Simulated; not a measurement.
# AgI: response to strain, part 2 of 2

AgI is deformed so: zz strain of +1 %. What stress and forces result, by LAPW, PAW and all-electron datasets made for the crystal?

DFT LDA; a database cell (COD). «Crystal datasets» are all-electron PAW datasets made for this crystal. Earlier steps stand in the parts before.

### Step 5. Datasets made for this crystal

File input.yaml:

```yaml
crystal:
  lattice:
    - [4.58, 0.0, 0.0]
    - [0.0, 4.58, 0.0]
    - [0.0, 0.0, 6.06]
  atoms:
    - { symbol: Ag, position: [0.0, 0.0, 0.0] }
    - { symbol: Ag, position: [0.5, 0.5, 0.0] }
    - { symbol: I, position: [0.5, 0.0, 0.3] }
    - { symbol: I, position: [0.0, 0.5, 0.7] }
kpoints:
  mp_grid: { grid: [6, 6, 5] }
scf:
  occupations: { method: fermi_dirac, width: 0.02 }
hamiltonian:
  xc: lda
  pseudopotentials: { kind: all_electron, datasets: crystal }
output:
  forces: true
  stress: true
  eigenvalues: true
  efg: { contact_densities: true }
```

Run with:

```console
$ dft run input.yaml --threads 1 --pin off --max-ram 4096MiB --backend cpu --events-out ev --progress --plain --runs-dir out
```

The log of the run:

```text
hamiltonian.pseudopotentials.datasets: crystal makes datasets for this crystal and solves the spheres of its atoms anew in each pass: cutoff 240.0 eV, the density's 960.0 eV; for an error of 0.50 meV an atom under PBE, 2.0 meV for the cell; an energy difference from a run of another recipe may be off by several times the error for the cell, under r2SCAN by more, where some 0.1 meV an atom stays at smaller errors; Ag in spheres of 1.376 Å, 11 of its electrons in bands, 8 on its site; I in spheres of 1.376 Å, 7 of its electrons in bands, 10 on its site; only band paths and densities of states list, in semicore columns, the levels of the semicore shells that are solved separately: 4s of Ag, 4p of Ag, 4d of I
Ag, I: output.efg is read without spin–orbit coupling, which moves field gradients at and beside such atoms by some per cent and up to a factor of two; PAW files take it under magnetization.noncollinear and magnetization.spin_orbit
Engine: dft
Pseudopotentials: kind: all_electron
Pseudopotential: Ag, paw, valence charge 19, recommended cutoff 240 eV (normal), Koelling and Harmon's equation, gaussian nucleus
Pseudopotential: I, paw, valence charge 17, recommended cutoff 240 eV (normal), Koelling and Harmon's equation, gaussian nucleus
Functional definition: SPW92
  exchange = slater_x
  correlation = pw_c
Crystal: 4 atoms, lattice volume = 127.117 Å³
Basis set: ecut = 240 eV, 1051 PW (Γ)
Bands: 22, of which v1, the nominal top of the filled ones, is band 18 counted from 1 (17 counted from 0)
Symmetry: 16 space group operations
Space group: P4/nmm (ITA 129), of the structure as read, at distance tolerance 5.0e-5 Å
k-points: 30 of 180
Non-local potential: Ag, projectors of the file, l = 0: 1, l = 1: 1, l = 2: 2
Non-local potential: I, projectors of the file, l = 0: 1, l = 1: 1
PAW form: soft (Blöchl's): semilocal exchange-correlation on the pseudo side does not see the compensation charge
PAW one-centre angular grid: Ag, 590 points (default); XC on its mesh's 1875 points in the sphere
PAW one-centre angular grid: I, 110 points (default); XC on its mesh's 1859 points in the sphere
Initial density: superposition of atomic densities (neutral atoms: chi_scale 0, normalization atom)
Initial wavefunctions: pseudopotential atomic-orbital guess
Functional: x = slater, c = lda
iter 1 solved again at ethr=3.93e-3 eV; its pass at ethr=1.00e-1 eV (dr2=1.41e0 eV) is discarded
SCF iter   1: F=—  HF=-676018.864631 eV  |F-HF|=—  |Δ(HF+E_count)|=         —  Δρ=2.61e-2  dr2=1.23e0  ethr=3.93e-3  ⟨swp⟩=4.3  Hψ=3541  notcnv=0
preconditioner: auto → Resta (q_TF=auto, 2.211 Å⁻¹)  ε∞=7.8  [insulator: Δε(μ)=0.906 eV  Ē_g=7.567 eV  σ=0.020 eV  W_gap=1.00  n_scr=28 (ndim 8)  ℏωp=19.8 eV  f_vac=0.010  D(μ)=0.00/eV (n_scr^D=0)  ε∞_Penn≈7.8]
SCF iter   2: F=—  HF=-676018.557439 eV  |F-HF|=—  |Δ(HF+E_count)|=   3.07e-1  Δρ=8.44e-3  dr2=1.27e-1  ethr=3.42e-3  ⟨swp⟩=3.0  Hψ=1412  notcnv=0  defer=1
SCF iter   3: F=—  HF=-676018.487785 eV  |F-HF|=—  |Δ(HF+E_count)|=   6.97e-2  Δρ=3.54e-3  dr2=2.07e-2  ethr=3.52e-4  ⟨swp⟩=3.3  Hψ=1722  notcnv=0  defer=6
SCF iter   4: F=—  HF=-676018.488138 eV  |F-HF|=—  |Δ(HF+E_count)|=   3.53e-4  Δρ=2.43e-3  dr2=6.53e-3  ethr=5.74e-5  ⟨swp⟩=3.5  Hψ=1860  notcnv=0  defer=5
SCF iter   5: F=—  HF=-676018.489055 eV  |F-HF|=—  |Δ(HF+E_count)|=   9.18e-4  Δρ=1.13e-3  dr2=1.47e-3  ethr=1.81e-5  ⟨swp⟩=2.1  Hψ=1306  notcnv=0  defer=3
iter 6 solved again at ethr=3.17e-7 eV; its pass at ethr=4.08e-6 eV (dr2=1.14e-4 eV) is discarded
SCF iter   6: F=—  HF=-676018.488828 eV  |F-HF|=—  |Δ(HF+E_count)|=   2.27e-4  Δρ=3.00e-4  dr2=1.13e-4  ethr=3.17e-7  ⟨swp⟩=2.1  Hψ=2960  notcnv=0  defer=1
SCF iter   7: F=—  HF=-676018.488871 eV  |F-HF|=—  |Δ(HF+E_count)|=   4.25e-5  Δρ=9.83e-5  dr2=1.26e-5  ethr=3.15e-7  ⟨swp⟩=2.0  Hψ=1202  notcnv=0  defer=1
SCF iter   8: F=—  HF=-676018.488870 eV  |F-HF|=—  |Δ(HF+E_count)|=   1.33e-6  Δρ=2.44e-5  dr2=1.01e-6  ethr=3.49e-8  ⟨swp⟩=3.0  Hψ=1710  notcnv=0  defer=1
SCF iter   9: F=—  HF=-676018.488870 eV  |F-HF|=—  |Δ(HF+E_count)|=   6.08e-8  Δρ=7.93e-6  dr2=1.50e-7  ethr=2.80e-9  ⟨swp⟩=3.0  Hψ=1271  notcnv=0  defer=1
SCF iter  10: F=-676018.488870 eV  HF=-676018.488870 eV  |F-HF|=3.26e-9  |Δ(HF+E_count)|=   1.64e-8  Δρ=2.37e-6  dr2=1.17e-8  ethr=4.17e-10  ⟨swp⟩=2.9  Hψ=1302  notcnv=0  defer=1
SCF 1 converged in 10 iterations: F = -676018.488870 eV  dr2 = 1.17e-8
  Residual-converged pass: ⟨swp⟩=3.1  Hψ=1715  notcnv=0  max |occ|·‖R‖ = 6.4e-6 eV (tolerance 6.7e-6 eV)  dr2=1.16e-8  dr2_onsite=3.60e-9  max |Δocc| = 6.6e-18
SCF converged after 10 iterations
Free energy (F): -676018.488870 eV
Harris-Foulkes:  -676018.488870 eV  (|F-HF|=3.26e-9)
Internal energy: -676018.488870 eV  (E = F + TS)
E sigma→0 (E₀):  -676018.488870 eV
Past the cutoff: the bands carry plane waves up to 1.75 times it, of which those up to 1.5 times it add -0.000348 eV an atom, each by itself; the spheres take 0.000530 eV an atom off the energy for waves past 1.75 times it
By the cutoff:   a pressure is off by up to 0.007 GPa (1.2 times the spheres' own share and the shells' term, over an atom's volume, and 0.004 GPa: a bound that held against runs at twice the plane waves)
Past the cutoffs: a stress includes 0.0009 GPa for waves and charges beyond them, in addition to the slope of what the spheres take
In the spheres:  the bands' charges fall short by 1.3e-6 e at most (sound up to 1e-3), those of shells solved beside the bands by 1.8e-7 e (sound up to 5e-4)
Fermi energy:    9.281179 eV
--- Per-component energies (eV) ---
  The terms above E_closure are by the made datasets' own strengths, without shells solved beside the bands.
--- Forces (eV/Å), atoms counted from 1 ---
  atom   1  Ag     0.00000000     0.00000000    -0.00000000
  atom   2  Ag     0.00000000     0.00000000    -0.00000000
  atom   3  I      0.00000000     0.00000000    -0.74616322
  atom   4  I      0.00000000     0.00000000     0.74616322
  max |Σ_I F_I| component: 1.11e-16 eV/Å
--- Stress (GPa, compression-positive) ---
       -4.512101       0.000000       0.000000
        0.000000      -4.512101       0.000000
        0.000000       0.000000      -3.905856
  P = ⅓ Tr σ = -4.3100 GPa (-43.100 kbar)
  It holds what live shells' own plane waves past their cutoff add
--- PAW observables at the nuclei: V_zz in 10²¹ V/m², potentials from the cell's mean, atoms counted from 1 ---
  atom   1  Ag V_zz =    -0.684826   η = 0.0000   by run symmetry: allowed
            electrostatic potential = -7470.388479 V   contact ρ = 944488.267626 e/Å³
  atom   2  Ag V_zz =    -0.684826   η = 0.0000   by run symmetry: allowed
            electrostatic potential = -7470.388479 V   contact ρ = 944488.267626 e/Å³
  atom   3  I  V_zz =   +12.134852   η = 0.0000   by run symmetry: allowed
            electrostatic potential = -8884.030090 V   contact ρ = 1597437.351787 e/Å³
  atom   4  I  V_zz =   +12.134852   η = 0.0000   by run symmetry: allowed
            electrostatic potential = -8884.030090 V   contact ρ = 1597437.351787 e/Å³
--- Band table (eV; the first three rows and the last of 30) ---
  k-point 0: bands = ["-4.0415", "-3.4332", "4.0226", "4.6097", "4.6729", "4.6729", "4.8435", "5.3420", "5.3420", "5.8611", "6.0725", "6.0991", "6.5179", "6.8878", "6.8878", "7.9665", "8.7416", "8.7416", "9.8065", "12.0218"]
  k-point 1: bands = ["-3.9941", "-3.4868", "4.0542", "4.5452", "4.6155", "4.6155", "4.8437", "5.3919", "5.3919", "5.8691", "6.0726", "6.0991", "6.5179", "7.0223", "7.0223", "7.7740", "8.5495", "8.5495", "10.3750", "12.1265"]
  k-point 2: bands = ["-3.8828", "-3.6081", "4.1502", "4.3971", "4.5392", "4.5392", "4.8441", "5.4532", "5.4532", "5.8822", "6.0545", "6.0990", "6.5179", "7.3559", "7.3559", "7.6009", "8.1315", "8.1315", "11.4812", "12.3993"]
  k-point 29: bands = ["-3.5426", "-3.5426", "4.4243", "4.4243", "5.0708", "5.0708", "5.1248", "5.1248", "5.3882", "5.3882", "5.9062", "5.9062", "6.2866", "6.2866", "6.5041", "6.5041", "7.1370", "7.1370", "12.9583", "12.9583"]
```

Wall time 12 s (1 thread of Arm Neoverse V1, shared host); peak memory 0.58 GiB.

Result: pressure -4.31 GPa; gap on the k mesh 1.06 eV; largest force 0.746 eV/Å; Vzz Ag1 -0.68 (η = 0.00), I3 12.13 (η = 0.00) (10²¹ V/m²).

### Step 6. Stress and forces compared

Stress (GPa, compression positive):

| method | xx | yy | zz | yz | xz | xy |
| --- | --- | --- | --- | --- | --- | --- |
| LAPW | -4.51 | -4.51 | -3.90 | 0.00 | 0.00 | 0.00 |
| PAW | -4.51 | -4.51 | -3.91 | 0.00 | 0.00 | 0.00 |
| crystal datasets | -4.51 | -4.51 | -3.91 | 0.00 | 0.00 | 0.00 |

Forces (eV/Å):

| atom | LAPW x | LAPW y | LAPW z | PAW x | PAW y | PAW z | crystal datasets x | crystal datasets y | crystal datasets z |
| --- | --- | --- | --- | --- | --- | --- | --- | --- | --- |
| Ag1 | 0.000 | 0.000 | 0.000 | 0.000 | 0.000 | 0.000 | 0.000 | 0.000 | 0.000 |
| Ag2 | 0.000 | 0.000 | 0.000 | 0.000 | 0.000 | 0.000 | 0.000 | 0.000 | 0.000 |
| I3 | 0.000 | 0.000 | -0.747 | 0.000 | 0.000 | -0.748 | 0.000 | 0.000 | -0.746 |
| I4 | 0.000 | 0.000 | 0.747 | 0.000 | 0.000 | 0.748 | 0.000 | 0.000 | 0.746 |

| method | pressure (GPa) | gap on the k mesh (eV) | largest force (eV/Å) | Vzz Ag1 (10²¹ V/m²) | Vzz I3 (10²¹ V/m²) | SCF cycles, by the record's count |
| --- | --- | --- | --- | --- | --- | --- |
| LAPW | -4.31 | 1.06 | 0.747 | – | – | 9 |
| PAW | -4.31 | 1.07 | 0.748 | -0.69 | 11.98 | 7 |
| crystal datasets | -4.31 | 1.06 | 0.746 | -0.68 | 12.13 | 10 |

### Step 7. Results

The summary covers parts 1 to 2.

| quantity | value |
| --- | --- |
| pressure | LAPW -4.31, PAW -4.31, crystal datasets -4.31 GPa |
| largest shear or deviatoric stress (LAPW) | 0.40 GPa |

In words: The largest part of the stress beyond the pressure is 0.40 GPa in size, in the zz component; the atoms are carried along and not relaxed. No run of the undeformed cell stands beside it, so pressure and stress hold what the given cell had before the change, as far as its symmetry allows. PAW: stress within 0.02 GPa of LAPW, forces within 2 meV/Å. Crystal datasets: stress within 0.01 GPa of LAPW, forces within 1 meV/Å. Spin-orbit coupling is left out, though the cell holds I; in elements this heavy it can shift bands and gaps by tenths of an eV.

The gaps are Kohn-Sham values of a semilocal functional, not quasiparticle or optical gaps. Such gaps usually fall short of the measured ones; spin-orbit coupling, left out here, narrows gaps with I, so the two errors partly cancel.
